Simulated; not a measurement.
## Defect calculation, host MgO

Method: DFT PBE, scalar-relativistic, plane waves, PAW. Settings: 420 eV cutoff, 2×2×2 k-mesh, shifted by half a step, Gaussian smearing of 0.01 eV, collinear spin in charge +1 alone.

Host crystal, relaxed:

```yaml
crystal:
  lattice:
    - [0.00000, 2.12679, 2.12679]
    - [2.12679, 0.00000, 2.12679]
    - [2.12679, 2.12679, 0.00000]
  atoms:
    - { symbol: Mg, position: [0.00000, 0.00000, 0.00000] }
    - { symbol: O, position: [0.50000, 0.50000, 0.50000] }
```

Supercell of 32 atoms, rows in host cell vectors: 1 -3 1; 1 1 1; -3 1 1. Atoms relax at the host's cell from a start displaced at random by 0.06 Å near the defect, so other minima may exist. The cell is small, so energies carry finite-size errors of tenths of an eV. The host's Kohn–Sham gap is 4.46 eV. Atoms are taken from and returned to the elements' standard states.

The defect is an interstitial at (0.250, 0.250, 0.250) of the host cell.

| charge | E_f at the valence band top (eV) | moment (μB) | largest move (Å) | atoms near the site |
| --- | --- | --- | --- | --- |
| 0 | 10.39 | 0.00 | 0.87 | 2 O at 1.90 Å, 1 O at 1.94 Å, 1 O at 2.12 Å, 1 Mg at 2.25 Å, 1 Mg at 2.33 Å, 2 Mg at 2.40 Å |

Which element is it? Judge by the nearest distance in charge 0 and covalent radii.
A. Sr
B. F
C. V
D. Mg
E. Ba

D. The nearest neighbour is O at 1.90 Å, and the summed covalent radii with O are 2.81 Å for Ba, 1.23 Å for F, 2.07 Å for Mg, 2.61 Å for Sr, 2.19 Å for V, so Mg fits best. Bonds can miss such sums by a tenth of an ångström or more.

Time and hardware: 6 of the runs behind this (inputs of 2 to 33 atoms) took 2.4 s to 1.7 min of wall time each (median 37 s), on 1 to 4 threads of Arm Neoverse V1 or Intel Xeon Platinum 8488C (Sapphire Rapids), where recorded. Among them: PBE single point (32 atoms), 2.4 s on 4 threads; PBE relaxation (3 runs, 33 atoms), 34 s to 1.7 min each on 4 threads. The times give a sense of scale, and aren't a controlled comparison. Some machines were shared, and the program was a development build.
